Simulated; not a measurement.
CH3Cl on a (001) slab of Ta2C (P-3m1 (No. 164)), 6 planes, outer planes Ta (top) and Ta (bottom), 1 a cell of 33.2 Å², relaxed and still whole (its atoms last):

```
CELL_PARAMETERS angstrom
6.19516 0.00000 0.00000
-3.09758 5.36517 0.00000
0.00000 0.00000 27.14138
ATOMIC_POSITIONS crystal
Ta 0.33333 0.16667 0.29475
Ta 0.33333 0.66667 0.29475
Ta 0.83333 0.16667 0.29475
Ta 0.83333 0.66667 0.29475
C 0.00000 0.00000 0.34084
C 0.00000 0.50000 0.34084
C 0.50000 0.00000 0.34084
C 0.50000 0.50000 0.34084
Ta 0.16667 0.33333 0.38693
Ta 0.16667 0.83333 0.38693
Ta 0.66667 0.33333 0.38693
Ta 0.66667 0.83333 0.38693
Ta 0.33331 0.16715 0.47751
Ta 0.33436 0.66734 0.47796
Ta 0.83269 0.16564 0.47777
Ta 0.83243 0.66710 0.47802
C 0.99871 0.99918 0.52371
C 0.99986 0.49984 0.52314
C 0.50042 0.99964 0.52353
C 0.50040 0.50125 0.52418
Ta 0.16483 0.33219 0.56754
Ta 0.16706 0.83303 0.56769
Ta 0.66729 0.33208 0.56763
Ta 0.66685 0.83471 0.57089
C 0.45666 0.84863 0.69622
Cl 0.68366 0.78990 0.66451
H 0.27314 0.70741 0.68241
H 0.47902 0.83245 0.73585
H 0.49868 0.03559 0.68504
```

The calculation used DFT PBE+D3(BJ), scalar-relativistic, plane waves, PAW. Plane waves to 420 eV, a k mesh through Γ of 4×4×1 on the computed 29-atom cell and Gaussian smearing (0.10 eV); no spin polarisation. The cell repeats along c with a dipole correction in the vacuum.

It binds with 0.87 eV a molecule against the clean slab and the free molecule (no zero-point or thermal terms); its shortest contact is Cl–Ta 2.56 Å. Take first-order desorption with no barrier to adsorption, no reaction on the face and an assumed prefactor of 10^13 s⁻¹.

Q: How long does a molecule stay at 400 K?

A: τ = ν⁻¹·exp(E/k_BT) with k_BT = 0.0345 eV: E/k_BT = 25.2, so τ ≈ 9×10^-3 s. At about one hit a site a second (10⁻⁶ mbar) the coverage is near τ × 1 s⁻¹, so a layer needs roughly 1×10^-4 mbar.

Q: Where does its peak lie in a desorption experiment heated at 2 K/s?

A: The peak obeys E/(k_B·T_p²) = (ν/β)·exp(−E/k_BT_p). Solving gives T_p ≈ 320 K (E/k_BT_p = 31.6). An error of 0.1 eV in E moves it by about 37 K, and larger molecules have larger prefactors, which lowers it.

Q: Is this physisorption or chemisorption?

A: The tightest contact, Cl–Ta 2.56 Å, is 0.94 times the sum of covalent radii, and deformation and lateral interaction add up to +0.03 eV. This is chemisorption.

The molecule may also break up before it leaves, which wasn't tried.

Wall-clock times, where recorded: PBE+D3(BJ) cell relaxation (3 atoms), 17 s; PBE+D3(BJ) single point (3 runs, 5 to 29 atoms), 2.4 to 22 s each; PBE+D3(BJ) relaxation (4 runs, 5 to 29 atoms), 9.3 s to 7.2 min each. They ran on 4 threads of Arm Neoverse V2 or Intel Xeon 6975P-C (Granite Rapids). Launch command of the longest: `dft run input.yaml --threads 4 --pin off --max-ram 10240MiB --backend cpu --events-out ev --progress --plain --runs-dir out`. Each time covers all that its run computed. The hosts were shared, and the program was a development build.
